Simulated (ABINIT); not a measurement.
TiS2:

```
Ti S
1.0
     3.41200    0.00000    0.00000
    -1.70600    2.95488    0.00000
     0.00000    0.00000    5.69500
Ti S
1 2
Direct
  0.00000 0.00000 0.00000
  0.66667 0.33333 0.75000
  0.33333 0.66667 0.25000
```

Base run:

| Property | Result |
| --- | --- |
| Program | ABINIT 10.8.3 (patched build) |
| Functional | BLYP |
| Potentials or basis | JTH PAW PBE v2.0 |
| Cutoff | 544 eV |
| k mesh | 9 × 9 × 5 |
| Occupations | fermi-dirac, width 0.05 eV |
| Spin | no spin polarisation |

Its results: band gap on the k mesh none (metal or under the smearing width); pressure 5.2 GPa; largest force 0.028 eV/Å.

The run is repeated on the same cell with these changes: functional from BLYP to BP86. What comes out?

Band gap on the k mesh none (metal or under the smearing width); pressure 1.0 GPa; largest force 0.107 eV/Å.

Caveats: the PAW data sets were made with another functional, which shifts forces and pressure a little.

Wall time of the runs with 3 atoms in the input: BLYP band structure, 1.9 min; BP86 band structure, 1.9 min. They ran on one thread of Arm Neoverse V2. The times give a sense of scale, and aren't a controlled comparison. The hosts were shared with other jobs, which can slow a run.
